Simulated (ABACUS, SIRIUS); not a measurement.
This is a calculation of MnSe for SIRIUS 7.12.0. 

The input sirius.json:

```json
{
  "control": {
    "processing_unit": "cpu",
    "std_evp_solver_name": "lapack",
    "gen_evp_solver_name": "lapack",
    "verbosity": 2,
    "print_forces": true,
    "ortho_rf": true,
    "use_second_variation": true,
    "rmt_max": 3.0,
    "num_bands_to_print": 24,
    "save_wf": true
  },
  "parameters": {
    "electronic_structure_method": "full_potential_lapwlo",
    "xc_functionals": ["XC_GGA_X_PBE_SOL", "XC_GGA_C_PBE_SOL"],
    "core_relativity": "dirac",
    "valence_relativity": "iora",
    "num_fv_states": 30,
    "smearing": "fermi_dirac",
    "smearing_width": 0.0018374661,
    "pw_cutoff": 20,
    "gk_cutoff": 3.84,
    "lmax_apw": 10,
    "lmax_rho": 8,
    "lmax_pot": 8,
    "num_mag_dims": 1,
    "auto_rmt": 0,
    "ngridk": [8, 8, 8],
    "shiftk": [0, 0, 0],
    "num_dft_iter": 80,
    "energy_tol": 1e-07,
    "density_tol": 1e-05,
    "use_symmetry": true
  },
  "settings": {"tol_ne": 1e-10},
  "iterative_solver": {"type": "exact"},
  "mixer": {"type": "anderson", "beta": 0.4, "max_history": 8},
  "unit_cell": {
    "lattice_vectors": [[0.0, 5.4991030227, 5.4991030227], [5.4991030227, 0.0, 5.4991030227], [5.4991030227, 5.4991030227, 0.0]],
    "atom_types": ["Mn", "Se"],
    "atom_files": {"Mn": "Mn.json", "Se": "Se.json"},
    "atoms": {"Mn": [[0.0, 0.0, 0.0, 0.0, 0.0, 4.0]], "Se": [[0.75, 0.75, 0.75, 0.0, 0.0, 0.0]]}
  }
}
```

Potentials or basis: all-electron FP-LAPW, apw+lo standard.

Launch:

```console
$ OMP_NUM_THREADS=1 sirius.scf --input=sirius_start.json --output=start.json
$ OMP_NUM_THREADS=1 sirius.scf --input=sirius.json --output=output.json --task=1
```

Question: What does the same run look like in ABACUS 3.10.1? Potentials or basis there: PseudoDojo NC SR 0.4.1 PBEsol standard, plane waves, cutoff 1320 eV.

Answer: As run (cutoffs and basis follow the program's own potentials, and thresholds, step limits or extra output files can differ):

INPUT

```
INPUT_PARAMETERS
suffix              MnSe
calculation         scf
basis_type          pw
pseudo_dir          ./
symmetry            1
dft_functional      pbesol
ecutwfc             97
pseudo_rcut         7
nspin               2
nbands              22
ks_solver           dav
smearing_method     fd
smearing_sigma      0.00367493
scf_thr             1e-08
scf_nmax            100
mixing_type         broyden
mixing_beta         0.4
cal_force           1
cal_stress          1
kpar                4
```

File STRU:

```
ATOMIC_SPECIES
Se 78.9710 Se.upf
Mn 54.9380 Mn.upf

LATTICE_CONSTANT
1.8897261246

LATTICE_VECTORS
0.0000000000 2.9100000000 2.9100000000
2.9100000000 0.0000000000 2.9100000000
2.9100000000 2.9100000000 0.0000000000

ATOMIC_POSITIONS
Direct

Se
0.0
1
0.7500000000 0.7500000000 0.7500000000 1 1 1 mag 0

Mn
0.0
1
0.0000000000 0.0000000000 0.0000000000 1 1 1 mag 4
```

The input KPT:

```
K_POINTS
0
Gamma
8 8 8 0 0 0
```

Potentials or basis: PseudoDojo NC SR 0.4.1 PBEsol standard, plane waves.

Run with:

```console
$ OMP_NUM_THREADS=1 mpirun -np 4 abacus > log
```

Both were run:

|  | SIRIUS | ABACUS |
| --- | --- | --- |
| Net moment | 4.86 μB per cell | 4.89 μB per cell |

The magnetic state is the one that the start led to; the real crystal's order can differ.

Wall times with 2 atoms in the input: PBEsol single point in ABACUS, 54 s on 4 MPI ranks of Intel Xeon Platinum 8259CL (Skylake/Cascade Lake). Time covers all that its run computed. The hosts were shared with other jobs.
